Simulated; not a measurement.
# AgSbTe2: one crystal by all-electron and frozen-core methods

Does the method matter for AgSbTe2? The same cell, functional and mesh are run with LAPW, all electrons, frozen-core PAW and datasets made for this crystal.

The COD entry's cell or inner coordinates are ideal or old and differ from later refinements, so a difference from it is no clean test against experiment.

Method: DFT PBE, scalar-relativistic.

**1. The starting structure**

The structure is trigonal, space group R-3m (No. 166). The conventional cell has a = 4.290 Å, b = 4.290 Å, c = 21.016 Å, α = 90.00°, β = 90.00°, γ = 120.00°. Around Ag (site symmetry -3m) lie 6 Te at 3.03 Å. Sb (site symmetry -3m) has 6 Te at 3.03 Å as nearest neighbours. Te (site symmetry 3m) has 3 Ag at 3.03 Å and 3 Sb at 3.03 Å as nearest neighbours.

Structure file:

```xyz
4
Lattice="2.1449 1.2384 7.0053 -2.1449 1.2384 7.0053 0.0000 -2.4767 7.0053" Properties=species:S:1:pos:R:3 pbc="T T T"
Ag    0.0000    0.0000   10.5080
Sb    0.0000    0.0000    0.0000
Te    0.0000    0.0000    5.2536
Te    0.0000    0.0000   15.7624
```

The cell is a measured one (Crystallography Open Database entry 4111784); the temperature and pressure of the measurement aren't taken into account, and nothing was relaxed.

Atoms are numbered in the order of the input: Ag1, Sb2, Te3, Te4.

**2. LAPW, all electrons**

input.yaml reads:

```yaml
crystal:
  lattice:
    - [2.1449009143, 1.2383591202, 7.00533]
    - [-2.1449009143, 1.2383591202, 7.00533]
    - [0.0, -2.4767182405, 7.00533]
  atoms:
    - { symbol: Ag, position: [0.5, 0.5, 0.5] }
    - { symbol: Sb, position: [0.0, 0.0, 0.0] }
    - { symbol: Te, position: [0.24998, 0.24998, 0.24998] }
    - { symbol: Te, position: [0.75002, 0.75002, 0.75002] }
kpoints:
  mp_grid: { grid: [11, 11, 11] }
  band_path:
    path:
      - [0.0, 0.0, 0.0]
      - [0.5, 0.5, 0.5]
      - [0.8125006718, 0.1874993282, 0.5]
      - [0.5, -0.1874993282, 0.1874993282]
      - [0.5, 0.0, 0.0]
      - [0.0, 0.0, 0.0]
      - [0.3437496641, -0.3437496641, 0.0]
      - [0.6562503359, 0.0, 0.3437496641]
      - [0.5, 0.0, 0.5]
    npoints: 8
scf:
  occupations: { method: fermi_dirac, width: 0.05 }
hamiltonian:
  xc: pbe
  pseudopotentials: { kind: all_electron, lapw: { basis_error: 0.0005 } }
output:
  forces: true
  stress: true
  eigenvalues: true
  populations: true
  dos: { projected: true, de: 0.2, e_range: [-14, 8] }
```

What it wrote:

```text
Ag: projections on atomic orbitals take those of the free atom 1s2 2s2 2p6 3s2 3p6 3d10 4s2 4p6 4d10 5s1, of charge +0.00 (hamiltonian.pseudopotentials.projection_atoms)
Sb: projections on atomic orbitals take those of the free atom 1s2 2s2 2p6 3s2 3p6 3d10 4s2 4p6 4d10 5s2 5p3, of charge +0.00 (hamiltonian.pseudopotentials.projection_atoms)
Te: projections on atomic orbitals take those of the free atom 1s2 2s2 2p6 3s2 3p6 3d10 4s2 4p6 4d10 5s2 5p4, of charge +0.00 (hamiltonian.pseudopotentials.projection_atoms)
LAPW: plane waves up to 7.679 Å⁻¹, error target 5.0e-4 eV per atom; small_component_spin mean_spin; Ag in spheres of 1.535 Å, 19 of its electrons in bands, Dirac shells []; Sb in spheres of 1.535 Å, 23 of its electrons in bands, Dirac shells []; Te in spheres of 1.498 Å, 24 of its electrons in bands, Dirac shells []
Engine: dft
Pseudopotentials: kind: all_electron
Pseudopotential: Ag, LAPW, valence charge 19, Koelling and Harmon's equation, gaussian nucleus
Pseudopotential: Sb, LAPW, valence charge 23, Koelling and Harmon's equation, gaussian nucleus
Pseudopotential: Te, LAPW, valence charge 24, Koelling and Harmon's equation, gaussian nucleus
Functional definition: PBE
  parameter kappa = 0.804
  parameter beta = 0.06672455060314922
  exchange = pbe_x(kappa = kappa, mu = beta*pi^2/3)
  correlation = pbe_c(beta = beta)
Crystal: 4 atoms, lattice volume = 111.644 Å³
Basis set: ecut = 224.63879213664552 eV, 845 PW (Γ), FFT grids on a1−a3, a2−a3, a3, exchange–correlation at level 2
Bands: 54, of which v1, the nominal top of the filled ones, is band 45 counted from 1 (44 counted from 0)
Symmetry: 12 space group operations
Space group: R-3m (ITA 166), of the structure as read, at distance tolerance 4.8e-5 Å
k-points: 146 of 1331
Non-local potential: Ag, projectors of the file, none
Non-local potential: Sb, projectors of the file, none
Non-local potential: Te, projectors of the file, none
Initial density: superposition of atomic densities (chi_scale 0.1, normalization cell, long waves kept (reshape's long-wave potential 0.05 eV rms))
Initial wavefunctions: plane waves of lowest kinetic energy (no species holds an atomic orbital)
Functional: x = pbe(κ = 0.804, μ = 0.2195149727645171), c = pbe(β = 0.06672455060314922)
iter 1 solved again at ethr=4.14e-4 eV; its pass at ethr=1.00e-1 eV (dr2=3.72e-1 eV) is discarded
SCF iter   1: F=—  HF=-690793.708083 eV  |F-HF|=—  |Δ(HF+E_count)|=         —  Δρ=1.37e-2  dr2=3.73e-1  ethr=4.14e-4  ⟨swp⟩=3.0  Hψ=50535  notcnv=0
preconditioner: auto → LDOS  [metal: Δε(μ)=0.010 eV  Ē_g=9.225 eV  σ=0.050 eV  W_gap=0.05  n_scr=28 (ndim 8)  ℏωp=18.6 eV  f_vac=0.030  D(μ)=1.04/eV (n_scr^D=2)  β→1.0]
SCF iter   2: F=—  HF=-690793.669830 eV  |F-HF|=—  |Δ(HF+E_count)|=   3.83e-2  Δρ=3.86e-3  dr2=9.07e-2  ethr=4.14e-4  ⟨swp⟩=3.0  Hψ=25631  notcnv=0
SCF iter   3: F=—  HF=-690793.513613 eV  |F-HF|=—  |Δ(HF+E_count)|=   1.56e-1  Δρ=1.82e-3  dr2=1.34e-2  ethr=1.01e-4  ⟨swp⟩=3.0  Hψ=25968  notcnv=0
iter 4 solved again at ethr=2.50e-7 eV; its pass at ethr=1.49e-5 eV (dr2=2.25e-4 eV) is discarded
SCF iter   4: F=—  HF=-690793.498246 eV  |F-HF|=—  |Δ(HF+E_count)|=         —  Δρ=4.32e-4  dr2=2.25e-4  ethr=2.50e-7  ⟨swp⟩=2.0  Hψ=39484  notcnv=0
the basis was enlarged: its passes take 135.4 KiB over the memory plan, 1 of 1 planned eigensolver slots
SCF iter   5: F=—  HF=-690793.498077 eV  |F-HF|=—  |Δ(HF+E_count)|=   1.69e-4  Δρ=1.50e-4  dr2=5.40e-5  ethr=2.50e-7  ⟨swp⟩=2.0  Hψ=23245  notcnv=0
SCF iter   6: F=—  HF=-690793.498084 eV  |F-HF|=—  |Δ(HF+E_count)|=   6.88e-6  Δρ=3.71e-5  dr2=1.21e-6  ethr=6.00e-8  ⟨swp⟩=2.0  Hψ=23251  notcnv=0
SCF iter   7: F=-690793.498086 eV  HF=-690793.498086 eV  |F-HF|=7.86e-8  |Δ(HF+E_count)|=   1.79e-6  Δρ=8.26e-6  dr2=8.15e-8  ethr=1.35e-9  ⟨swp⟩=3.0  Hψ=24811  notcnv=0
SCF 1 converged in 7 iterations: F = -690793.498086 eV  dr2 = 8.15e-8
NSCF: frozen V_eff on 65 k-points
SCF converged after 7 iterations
Free energy (F): -690793.498086 eV
Harris-Foulkes:  -690793.498086 eV  (|F-HF|=7.86e-8)
Internal energy: -690793.488581 eV  (E = F + TS)
E sigma→0 (E₀):  -690793.493333 eV
Entropy (-TS):   -0.009505 eV (-2.376 meV/atom)
Fermi energy:    12.968519 eV
--- Per-component energies (eV) ---
  E_band       = -3350.383341
  E_kinetic    = 727633.218448
  E_xc         = -18293.423179
  E_electrostatic = -1400133.283849  (all electrons and nuclei)
  E_smearing   = -0.009505  (= −TS)
  E_closure    = 0.000000  (closes the sum)
  E_atoms      = -690780.120604  (free atoms, spherical and without spin; not in F)
  Σ components = -690793.498086   (vs F -690793.498086, Δ=0.00e0)
  Basis errors (estimates in eV, not in F): energy 1.7e-4 per atom: plane waves 1.6e-4 (8.4e-5 summed), levels above the bands 1.0e-58, relativity 1.6e-8, radial functions 9.4e-6, core shells 8.4e-8; eigenvalues (radial functions only) 5.8e-7; not estimated: angular momenta, meshes, grids; target (lapw.basis_error) 5.0e-4; muffin-tin radii Ag 1.535 Å, Sb 1.535 Å, Te 1.498 Å
--- Forces (eV/Å), atoms counted from 1 ---
  atom   1  Ag     0.00000000     0.00000000     0.00000000
  atom   2  Sb    -0.00000000     0.00000000    -0.00000000
  atom   3  Te     0.00000000     0.00000000    -0.59707358
  atom   4  Te     0.00000000    -0.00000000     0.59707358
  max |Σ_I F_I| component: 1.11e-16 eV/Å
--- Stress (GPa, compression-positive) ---
        2.376767       0.000000       0.000000
        0.000000       2.376767       0.000000
        0.000000       0.000000       2.078646
  P = ⅓ Tr σ = 2.2774 GPa (22.774 kbar)
--- Band table (eV; the first three rows and the last of 146) ---
  k-point 0: bands = ["-146.6093", "-146.6093", "-131.8253", "-96.6479", "-96.6479", "-96.6479", "-96.6479", "-96.6477", "-96.6476", "-84.7976", "-84.7965", "-84.7965", "-78.6336", "-42.1331", "-42.1290", "-42.1290", "-23.9802", "-23.9802", "-23.9797", "-23.9797", "-23.9766", "-23.9766", "-23.9762", "-23.9756", "-23.9752", "-23.9752", "-16.6062", "-16.6062", "-16.6052", "-16.6032", "-16.6032", "-0.2178", "1.5869", "4.6190", "8.4225", "8.4225", "8.7606", "8.9384", "8.9384", "10.6591", "10.9099", "10.9099", "11.1860", "12.2202", "12.2202", "13.6501", "13.9645", "13.9645", "16.3884", "18.5805", "18.6882", "18.6882", "18.9345", "19.7083"]
  k-point 1: bands = ["-146.6093", "-146.6093", "-131.8253", "-96.6479", "-96.6479", "-96.6479", "-96.6479", "-96.6476", "-96.6476", "-84.7976", "-84.7965", "-84.7965", "-78.6336", "-42.1331", "-42.1291", "-42.1291", "-23.9802", "-23.9802", "-23.9797", "-23.9796", "-23.9765", "-23.9764", "-23.9761", "-23.9756", "-23.9753", "-23.9752", "-16.6065", "-16.6060", "-16.6050", "-16.6033", "-16.6031", "-0.1422", "1.6167", "4.6250", "8.3624", "8.4254", "8.7262", "8.9175", "8.9288", "9.8213", "10.8113", "11.1498", "11.3842", "12.0173", "12.0706", "13.6061", "14.2277", "14.3803", "16.8849", "18.0108", "18.4731", "18.7051", "18.9223", "19.5374"]
  k-point 2: bands = ["-146.6093", "-146.6093", "-131.8253", "-96.6479", "-96.6479", "-96.6479", "-96.6479", "-96.6476", "-96.6476", "-84.7976", "-84.7965", "-84.7965", "-78.6336", "-42.1331", "-42.1292", "-42.1291", "-23.9801", "-23.9800", "-23.9799", "-23.9795", "-23.9765", "-23.9761", "-23.9759", "-23.9755", "-23.9753", "-23.9751", "-16.6073", "-16.6055", "-16.6046", "-16.6034", "-16.6028", "0.0804", "1.6987", "4.5833", "8.2151", "8.4183", "8.5640", "8.8606", "8.9194", "9.2651", "10.1870", "10.5887", "11.2543", "11.7613", "12.6848", "13.5587", "14.7923", "14.9916", "16.8863", "17.5560", "18.7435", "18.7710", "18.8809", "19.7096"]
  k-point 145: bands = ["-146.6093", "-146.6093", "-131.8253", "-96.6479", "-96.6479", "-96.6479", "-96.6479", "-96.6476", "-96.6476", "-84.7976", "-84.7965", "-84.7965", "-78.6336", "-42.1331", "-42.1291", "-42.1291", "-23.9800", "-23.9800", "-23.9798", "-23.9798", "-23.9763", "-23.9760", "-23.9760", "-23.9757", "-23.9757", "-23.9756", "-16.6065", "-16.6060", "-16.6050", "-16.6033", "-16.6031", "0.0368", "1.1731", "5.2967", "8.3200", "8.4320", "8.4906", "8.9032", "8.9228", "9.6498", "10.4499", "10.7952", "11.2628", "12.0209", "12.9078", "13.8188", "14.3085", "14.4722", "16.9685", "17.3972", "18.0343", "18.3519", "19.1593", "19.5498"]
--- Löwdin populations: 4 sites ---
  site symbol       q [e]
     0     Ag     46.5876
     1     Sb     50.7170
     2     Te     52.2393
     3     Te     52.2393
  spilling = 0.001073 (of n_electrons = 202.000000)
```

It took 3.4 min on 1 thread, shared host.

In short: pressure 2.28 GPa; no gap; largest force 0.597 eV/Å.

At the corners of the path (eV, zero at the Fermi level):

| point | band 42 | band 43 | band 44 | band 45 | band 46 | band 47 | band 48 |
| --- | --- | --- | --- | --- | --- | --- | --- |
| Γ | -2.06 | -1.78 | -0.75 | -0.75 | 0.68 | 1.00 | 1.00 |
| T | -1.76 | -1.31 | -1.31 | -0.56 | 0.24 | 1.59 | 1.59 |
| H2 | -3.41 | -2.31 | -2.15 | -0.69 | 0.35 | 2.70 | 3.10 |
| H0 | -3.41 | -2.31 | -2.15 | -0.69 | 0.35 | 2.70 | 3.10 |
| L | -2.86 | -2.75 | -2.01 | -1.71 | -0.27 | 2.96 | 3.53 |
| Γ | -2.06 | -1.78 | -0.75 | -0.75 | 0.68 | 1.00 | 1.00 |
| S0 | -3.31 | -2.55 | -2.01 | -0.78 | 1.09 | 1.82 | 3.32 |
| S2 | -3.31 | -2.55 | -2.01 | -0.78 | 1.09 | 1.82 | 3.32 |
| F | -3.54 | -3.01 | -0.67 | -0.54 | 1.07 | 1.45 | 1.52 |

States per cell, counted by energy window (eV from the Fermi level, on a grid of 0.20 eV):

| from | to | total | Te 5p | Ag 4d | Sb 5p |
| --- | --- | --- | --- | --- | --- |
| -10 | -9 | 0.90 | 0.15 | 0.01 | 0.01 |
| -9 | -8 | 0.97 | 0.16 | 0.01 | 0.01 |
| -8 | -7 | 0.13 | 0.02 | 0.00 | 0.00 |
| -7 | -6 | 0.00 | 0.00 | 0.00 | 0.00 |
| -6 | -5 | 1.26 | 0.65 | 0.19 | 0.34 |
| -5 | -4 | 7.43 | 1.67 | 4.93 | 0.54 |
| -4 | -3 | 5.87 | 1.26 | 3.82 | 0.53 |
| -3 | -2 | 2.81 | 1.47 | 0.47 | 0.60 |
| -2 | -1 | 2.65 | 1.87 | 0.23 | 0.28 |
| -1 | 0 | 1.90 | 1.36 | 0.17 | 0.12 |
| 0 | 1 | 1.02 | 0.29 | 0.02 | 0.39 |
| 1 | 2 | 2.48 | 0.84 | 0.03 | 1.11 |
| 2 | 3 | 2.11 | 0.83 | 0.04 | 0.90 |
| 3 | 4 | 1.20 | 0.28 | 0.01 | 0.22 |
| 4 | 5 | 2.82 | 0.42 | 0.01 | 0.19 |

**3. Frozen-core PAW**

input.yaml, as its differences from that of step 2:

```diff
@@ -28,3 +28,3 @@
   xc: pbe
-  pseudopotentials: { kind: all_electron, lapw: { basis_error: 0.0005 } }
+  pseudopotentials: { kind: paw }
 output:
@@ -33,3 +33,5 @@
   eigenvalues: true
+  efg: { contact_densities: true }
   populations: true
+  bader: true
   dos: { projected: true, de: 0.2, e_range: [-14, 8] }
```

What it wrote:

```text
basis.fft_grid_basis auto: the FFT boxes are laid along the combinations [[1, 0, -1], [0, 1, -1], [0, 0, 1]] of the cell's own vectors, 4.290, 4.290 and 7.430 Å long. The dense box has 30×30×50 points. Along the cell's own vectors, as sized, it would have 50×50×50, 2.78 times as many. Of the 12 symmetry operations that the crystal satisfies within crystal.symmetry.tolerance (time reversal apart; of a slab, those that keep its plane) the dense box along the cell's own vectors carries 12, and the one as laid loses 8 of those. basis.fft_grid_basis: typed keeps the cell's own vectors: state it where this run's energies or levels are differenced outside the engine with another run's, or held beside a run that keeps those vectors.
Ag, Sb, Te: output.efg is read without spin–orbit coupling, which moves field gradients at and beside such atoms by some per cent and up to a factor of two; PAW files take it under magnetization.noncollinear and magnetization.spin_orbit
[... 1 set-up line as earlier in the session ...]
Pseudopotentials: kind: paw
Pseudopotential: Ag, paw, valence charge 19, recommended cutoff 420 eV (normal)
Pseudopotential: Sb, paw, valence charge 15, recommended cutoff 420 eV (normal)
Pseudopotential: Te, paw, valence charge 16, recommended cutoff 420 eV (normal)
[... 5 set-up lines as earlier in the session ...]
Crystal: 4 atoms, lattice volume = 111.644 Å³
Basis set: ecut = 420 eV, 2171 PW (Γ), FFT grids on a1−a3, a2−a3, a3, exchange–correlation on 60×60×100 points (8 copies of the dense FFT grid, shifted against one another)
Bands: 40, of which v1, the nominal top of the filled ones, is band 33 counted from 1 (32 counted from 0)
[... 2 set-up lines as earlier in the session ...]
k-points: 146 of 1331
Non-local potential: Ag, projectors of the file, l = 0: 3, l = 1: 2, l = 2: 2, l = 3: 1
Non-local potential: Sb, projectors of the file, l = 0: 2, l = 1: 2, l = 2: 2, l = 3: 2
Non-local potential: Te, projectors of the file, l = 0: 2, l = 1: 2, l = 2: 2, l = 3: 2
PAW form: soft (Blöchl's): semilocal exchange-correlation on the pseudo side does not see the compensation charge
PAW one-centre angular grid: Ag, 590 points (default); XC on 64 Gauss nodes
PAW one-centre angular grid: Sb, 590 points (default); XC on 64 Gauss nodes
PAW one-centre angular grid: Te, 590 points (default); XC on 64 Gauss nodes
Initial density: superposition of atomic densities (neutral atoms: chi_scale 0, normalization atom), corrected by the library's trained network
Initial wavefunctions: pseudopotential atomic-orbital guess
[... 1 set-up line as earlier in the session ...]
SCF iter   1: F=—  HF=-28035.231425 eV  |F-HF|=—  |Δ(HF+E_count)|=         —  Δρ=1.11e-3  dr2=2.07e-3  ethr=1.77e-3  ⟨swp⟩=7.8  Hψ=25049  notcnv=0  defer=39
preconditioner: auto → LDOS  [metal: Δε(μ)=0.043 eV  Ē_g=8.675 eV  σ=0.050 eV  W_gap=0.21  n_scr=28 (ndim 8)  ℏωp=18.6 eV  f_vac=0.014  D(μ)=1.18/eV (n_scr^D=2)  β→1.0]
SCF iter   2: F=—  HF=-28035.231757 eV  |F-HF|=—  |Δ(HF+E_count)|=   3.33e-4  Δρ=3.60e-4  dr2=3.72e-4  ethr=3.13e-6  ⟨swp⟩=3.2  Hψ=12224  notcnv=0  defer=136
SCF iter   3: F=—  HF=-28035.231681 eV  |F-HF|=—  |Δ(HF+E_count)|=   7.67e-5  Δρ=2.14e-4  dr2=7.98e-5  ethr=5.63e-7  ⟨swp⟩=2.0  Hψ=9870  notcnv=0  defer=136
SCF iter   4: F=—  HF=-28035.231671 eV  |F-HF|=—  |Δ(HF+E_count)|=   1.00e-5  Δρ=3.56e-5  dr2=9.16e-7  ethr=1.21e-7  ⟨swp⟩=2.0  Hψ=9864  notcnv=0  defer=136
SCF iter   5: F=—  HF=-28035.231671 eV  |F-HF|=—  |Δ(HF+E_count)|=   7.43e-7  Δρ=1.32e-5  dr2=1.82e-7  ethr=1.39e-9  ⟨swp⟩=2.0  Hψ=10471  notcnv=0  defer=136
SCF iter   6: F=-28035.231671 eV  HF=-28035.231671 eV  |F-HF|=5.49e-9  |Δ(HF+E_count)|=   2.80e-8  Δρ=3.20e-6  dr2=1.46e-8  ethr=1.52e-10  ⟨swp⟩=10.2  Hψ=26120  notcnv=0
SCF 1 converged in 6 iterations: F = -28035.231671 eV  dr2 = 1.46e-8
NSCF: frozen V_eff on 65 k-points
SCF converged after 6 iterations
Free energy (F): -28035.231671 eV
Harris-Foulkes:  -28035.231671 eV  (|F-HF|=5.49e-9)
Internal energy: -28035.222182 eV  (E = F + TS)
E sigma→0 (E₀):  -28035.226927 eV
Entropy (-TS):   -0.009489 eV (-2.372 meV/atom)
Fermi energy:    10.815757 eV
--- Per-component energies (eV) ---
  E_band       = -973.656452
  E_kinetic    = 1095.825784
  E_local      = -6763.378215  (includes V_loc(G=0)·N_el)
  E_nonlocal   = -177.350874
  E_hartree    = 3538.165289
  E_xc         = -571.546101
  E_vxc        = -538.866207  (∫ρ·V_xc dr)
  E_paw        = -17802.496494  (= ΣΔE_a)
  E_vpaw       = -1666.218179  (= ΣTr[D̂ρ^β])
  E_aug_tail   = -0.000024  (compensation charges beyond the density's cutoff)
  E_ewald      = -7354.441547
  E_smearing   = -0.009489  (= −TS)
  E_closure    = -0.000000  (closes the sum)
  Σ components = -28035.231671   (vs F -28035.231671, Δ=0.00e0)
--- Forces (eV/Å), atoms counted from 1 ---
  atom   1  Ag    -0.00000000     0.00000000     0.00000000
  atom   2  Sb    -0.00000000    -0.00000000    -0.00000000
  atom   3  Te     0.00000000     0.00000000    -0.59627122
  atom   4  Te     0.00000000    -0.00000000     0.59627122
  max |Σ_I F_I| component: 2.31e-18 eV/Å
--- Stress (GPa, compression-positive) ---
        2.366735       0.000000       0.000000
        0.000000       2.366735       0.000000
        0.000000       0.000000       2.068249
  P = ⅓ Tr σ = 2.2672 GPa (22.672 kbar)
--- PAW observables at the nuclei: V_zz in 10²¹ V/m², potentials from the cell's mean, atoms counted from 1 ---
  atom   1  Ag V_zz =    -0.176564   η = 0.0000   by run symmetry: allowed
            electrostatic potential = -7477.627808 V   contact ρ = 948389.098357 e/Å³
  atom   2  Sb V_zz =    -0.125234   η = 0.0000   by run symmetry: allowed
            electrostatic potential = -8409.766799 V   contact ρ = 1350173.246111 e/Å³
  atom   3  Te V_zz =    -0.114694   η = 0.0000   by run symmetry: allowed
            electrostatic potential = -8649.659433 V   contact ρ = 1468748.493889 e/Å³
  atom   4  Te V_zz =    -0.114694   η = 0.0000   by run symmetry: allowed
            electrostatic potential = -8649.659433 V   contact ρ = 1468748.493889 e/Å³
--- Band table (eV; the first three rows and the last of 146) ---
  k-point 0: bands = ["-80.7801", "-44.2824", "-44.2782", "-44.2782", "-26.1314", "-26.1314", "-26.1308", "-26.1308", "-26.1278", "-26.1278", "-26.1275", "-26.1269", "-26.1265", "-26.1265", "-18.7515", "-18.7515", "-18.7507", "-18.7486", "-18.7486", "-2.3706", "-0.5649", "2.4662", "6.2712", "6.2712", "6.6094", "6.7875", "6.7875", "8.5056", "8.7584", "8.7584", "9.0347", "10.0682", "10.0682", "11.4985", "11.8131", "11.8131", "14.2349", "16.4291", "16.5355", "16.5355"]
  k-point 1: bands = ["-80.7801", "-44.2824", "-44.2782", "-44.2782", "-26.1314", "-26.1314", "-26.1309", "-26.1308", "-26.1278", "-26.1277", "-26.1274", "-26.1268", "-26.1266", "-26.1265", "-18.7517", "-18.7512", "-18.7505", "-18.7488", "-18.7486", "-2.2950", "-0.5352", "2.4722", "6.2111", "6.2741", "6.5749", "6.7666", "6.7779", "7.6692", "8.6598", "8.9985", "9.2322", "9.8646", "9.9186", "11.4546", "12.0762", "12.2286", "14.7318", "15.8589", "16.3209", "16.5526"]
  k-point 2: bands = ["-80.7801", "-44.2824", "-44.2783", "-44.2782", "-26.1312", "-26.1312", "-26.1311", "-26.1306", "-26.1278", "-26.1274", "-26.1272", "-26.1268", "-26.1266", "-26.1264", "-18.7525", "-18.7507", "-18.7500", "-18.7489", "-18.7482", "-2.0723", "-0.4533", "2.4306", "6.0635", "6.2670", "6.4126", "6.7096", "6.7685", "7.1137", "8.0353", "8.4372", "9.1026", "9.6094", "10.5318", "11.4068", "12.6408", "12.8399", "14.7340", "15.4041", "16.5908", "16.6186"]
  k-point 145: bands = ["-80.7801", "-44.2824", "-44.2782", "-44.2782", "-26.1312", "-26.1311", "-26.1310", "-26.1309", "-26.1275", "-26.1273", "-26.1273", "-26.1270", "-26.1270", "-26.1269", "-18.7517", "-18.7512", "-18.7505", "-18.7488", "-18.7486", "-2.1160", "-0.9789", "3.1440", "6.1685", "6.2807", "6.3394", "6.7523", "6.7719", "7.4982", "8.2983", "8.6436", "9.1110", "9.8690", "10.7540", "11.6673", "12.1570", "12.3207", "14.8161", "15.2451", "15.8822", "16.1995"]
--- Löwdin populations: 4 sites ---
  site symbol       q [e]
     0     Ag     18.5935
     1     Sb     14.7056
     2     Te     16.2401
     3     Te     16.2401
  spilling = 0.003343 (of n_electrons = 66.000000)
--- Bader charges: 4 sites ---
  site symbol  charge [e]  shift [e]
     0     Ag      0.1304     0.0000
     1     Sb      0.5545     0.0000
     2     Te     -0.3424     0.0000
     3     Te     -0.3424     0.0000
  estimated error of the sums over rays = 4.0e-4 e
```

Run time: 63 s. Hardware: 1 thread, shared host.

In short: pressure 2.27 GPa; no gap; largest force 0.596 eV/Å; Vzz Ag1 -0.18 (η = 0.00), Sb2 -0.13 (η = 0.00), Te3 -0.11 (η = 0.00) (10²¹ V/m²).

| atom | Bader charge (e) | basin volume (Å³) |
| --- | --- | --- |
| Ag1 | +0.13 | 22.23 |
| Sb2 | +0.55 | 24.77 |
| Te3 | -0.34 | 32.32 |

(Continued in part 2 of 2.)
